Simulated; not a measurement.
Energy landscape near a NaHg2 structure

The calculation used DFT PBE, scalar-relativistic, plane waves, PAW.

Cutoff 420 eV; k points 10×10×12 on the computed 3-atom cell (Γ-centred); Gaussian smearing, width 0.10 eV; no spin polarisation.

Reference cell:

```
CELL_PARAMETERS angstrom
5.02900 0.00000 0.00000
-2.51450 4.35524 0.00000
0.00000 0.00000 3.23040
ATOMIC_POSITIONS crystal
Na 0.00000 0.00000 0.00000
Hg 0.33333 0.66667 0.50000
Hg 0.66667 0.33333 0.50000
```

Each variant moves atoms of this cell by the vectors given, if any (Å), and then applies a symmetric strain (tensor components, Cartesian axes). The reference cell isn't relaxed at this level. Energies are per atom at zero smearing, counted from the lowest variant. Pressure is positive in compression.

1. strain (xx yy zz yz xz xy, %) -2.29 -2.39 -3.48 1.00 0.00 0.00; moves: Na1 (0.036, 0.000, 0.000); Hg2 (-0.018, 0.011, 0.066); Hg3 (-0.018, -0.011, -0.066)
2. strain (xx yy zz yz xz xy, %) -1.00 -4.71 -4.42 -4.00 -2.31 -3.21; moves: Na1 (0.060, 0.104, -0.100); Hg2 (0.077, -0.114, 0.050); Hg3 (-0.137, 0.010, 0.050)
3. strain (xx yy zz yz xz xy, %) -2.88 -3.78 -2.69 0.00 -1.00 0.00; moves: Na1 (0.000, -0.088, 0.000); Hg2 (0.000, -0.123, 0.000); Hg3 (0.000, 0.211, 0.000)

Question: Order the variants by energy, lowest first.

Answer: 1 (0.0 meV/atom), 2 (86.2 meV/atom), 3 (96.7 meV/atom).

Question: Order them by pressure, highest first.

Answer: 3 (9.76 GPa), 2 (9.47 GPa), 1 (6.69 GPa).

Spin–orbit coupling is left out, which can shift energies with elements as heavy as these.

Time and hardware: 3 timed runs behind this (PBE single point; inputs of 3 atoms) took 44 to 98 s of wall time each, on one thread (processor not recorded). The program was a development build.
